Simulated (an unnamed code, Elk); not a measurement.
# CsH: eigenvalues along the path

```xyz
2
Lattice="3.8184 0.0000 0.0000 0.0000 3.8184 0.0000 0.0000 0.0000 3.8184" Properties=species:S:1:pos:R:3 pbc="T T T"
Cs    0.0000    0.0000    0.0000
H     1.9092    1.9092    1.9092
```

Atom numbers follow the list: Cs1, H2.

The cell is the one relaxed in the Materials Project (mp-632319), not relaxed further here; entries there can be hypothetical.

No spin–orbit coupling, which matters for the heavy atoms here.

The calculation used DFT, TB-mBJ exchange potential with LDA correlation, all-electron APW+lo, Dirac cores, scalar-relativistic bands in Elk 11.2.3 with local patches.

Settings: a Γ-centred 6×6×6 k mesh, Fermi–Dirac smearing of 0.0272 eV, R·Kmax = 8 on the mean sphere radius, lmax = 10, no spin polarisation; local orbitals for empty d or f shells were added to the species files; the unnamed code's LAPW agrees with Elk's plain run of this crystal within 0.15 eV in the gap (where the two part, Elk's levels and gaps are left out).

Path points, in fractions of the reciprocal vectors: Γ (0.000, 0.000, 0.000), X (0.000, 0.500, 0.000), M (0.500, 0.500, 0.000), R (0.500, 0.500, 0.500). Levels in eV from the valence-band top; bands 6 to 16, counted from the lowest band of the run. The gap is 3.94 eV, direct at R (0.5, 0.5, 0.5).

```
# k(1/Å) point b6 b7 b8 b9 b10 b11 b12 b13 b14 b15 b16
0.000 Γ -21.45 -7.68 -7.68 -7.68 -1.39 4.48 4.48 8.17 9.84 9.84 9.84
0.274 - -21.42 -8.05 -7.64 -7.64 -1.09 4.62 4.93 7.68 8.55 8.55 9.92
0.548 - -21.35 -8.70 -7.58 -7.58 -0.48 4.64 4.94 7.35 7.35 8.95 10.11
0.823 X -21.31 -8.99 -7.54 -7.54 -0.15 4.14 5.12 6.91 6.91 10.21 10.30
1.028 - -21.29 -8.95 -7.74 -7.53 -0.25 4.44 5.46 6.69 7.01 9.62 10.78
1.234 - -21.24 -8.86 -8.17 -7.48 -0.50 4.94 6.49 6.60 7.28 8.69 9.96
1.440 - -21.20 -8.77 -8.57 -7.44 -0.77 5.37 6.66 7.61 7.86 8.02 8.76
1.645 M -21.18 -8.73 -8.73 -7.42 -0.88 5.59 6.95 7.79 7.79 8.12 8.12
1.936 - -21.22 -8.63 -8.59 -7.46 -0.69 5.17 6.72 7.73 7.77 7.99 8.80
2.227 - -21.32 -8.33 -8.24 -7.55 -0.59 4.85 6.40 6.81 7.94 8.40 8.58
2.518 - -21.41 -7.90 -7.85 -7.64 -1.06 4.73 5.02 7.32 8.77 8.86 9.37
2.809 Γ -21.45 -7.68 -7.68 -7.68 -1.39 4.48 4.48 8.17 9.84 9.84 9.84
3.094 - -21.41 -7.83 -7.78 -7.78 -1.07 4.88 4.88 7.33 8.82 8.82 9.18
3.379 - -21.31 -8.12 -8.02 -8.02 -0.59 5.84 5.84 6.93 7.27 7.27 8.78
3.664 - -21.19 -8.36 -8.29 -8.29 -0.46 5.27 5.27 7.12 8.00 8.00 8.45
3.949 - -21.08 -8.49 -8.47 -8.47 -0.25 4.29 4.29 4.98 10.00 10.00 11.04
4.234 R -21.04 -8.54 -8.54 -8.54 0.00 3.94 3.94 3.94 11.95 11.95 12.38
4.467 - -21.07 -8.58 -8.47 -8.46 -0.20 4.12 4.30 4.61 10.05 10.58 12.14
4.700 - -21.14 -8.68 -8.26 -8.23 -0.44 4.62 5.22 6.16 8.12 8.62 11.03
4.932 - -21.22 -8.82 -7.96 -7.92 -0.44 5.42 5.56 6.55 7.62 7.94 10.04
5.165 - -21.29 -8.94 -7.67 -7.65 -0.26 4.58 5.50 6.36 7.30 9.34 11.02
5.398 X -21.31 -8.99 -7.54 -7.54 -0.15 4.14 5.12 6.91 6.91 10.21 10.30
6.561 R -21.04 -8.54 -8.54 -8.54 0.00 3.94 3.94 3.94 11.95 11.95 12.38
6.835 - -21.08 -8.59 -8.59 -8.28 -0.28 4.44 4.44 4.61 9.10 11.89 12.07
7.110 - -21.14 -8.68 -8.68 -7.73 -0.71 5.84 5.84 6.04 6.58 10.39 10.39
7.384 M -21.18 -8.73 -8.73 -7.42 -0.88 5.59 6.95 7.79 7.79 8.12 8.12
```

Wall-clock times with 2 atoms in the input: unnamed code, 5.7 s on one thread of Arm Neoverse V1. Time covers all that its run computed. The hosts were shared, so the times are rough. The unnamed code was a development build.
